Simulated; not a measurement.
**NiO: the effect of functional**

The system is NiO.

```
CELL_PARAMETERS angstrom
0.00000 2.07190 2.07190
2.07190 0.00000 2.07190
2.07190 2.07190 0.00000
ATOMIC_POSITIONS crystal
Ni 0.00000 0.00000 0.00000
O 0.50000 0.50000 0.50000
```

The cell isn't the ideal one: volume scaled by 0.98.

Alike in all runs:

```yaml
Program: an electronic-structure code
Task: single point
Potentials_or_basis: all-electron LAPW, scalar-relativistic
Cutoff: 384 eV (chosen from the basis error)
Basis_error_allowed: 0.001 eV/atom
k_mesh: 11 × 11 × 11
Occupations: fermi-dirac, width 0.05 eV
Spin: collinear spin, ferromagnetic start
Starting_moments: "[1.0, 0.0] μB"
```

```csv
functional,gap on the mesh (eV),pressure (GPa),moment (μB)
LDA,none,-16.2,0.30
PBEsol,none,-3.5,1.38
r2SCAN,?,?,?
```

What does the run with functional r2SCAN give?

gap on the mesh 0.86 eV; pressure 7.3 GPa; moment 2.00 μB.

Caveats: semilocal functionals often make such compounds metallic where correlation or magnetic order opens a gap, which also shifts bond lengths (some runs); a cell with one magnetic atom can't hold antiferromagnetic order, which such compounds often take (some runs); an odd mesh through Γ misses points on the zone boundary, where band edges often lie (some runs).

A gap of «none» marks a metal or a gap under the smearing width.

Wall times with 2 atoms in the input: PBEsol single point, 16 s; LDA single point, 18 s; r2SCAN single point, 33 s. They ran on 2 threads of Arm Neoverse V1. Launch command: `dft run input.yaml --threads 2 --pin off --max-ram 6144MiB --backend cpu --events-out ev --progress --plain --runs-dir out`. This isn't a like-for-like benchmark. The hosts were shared, so the times are rough. The program was a development build.
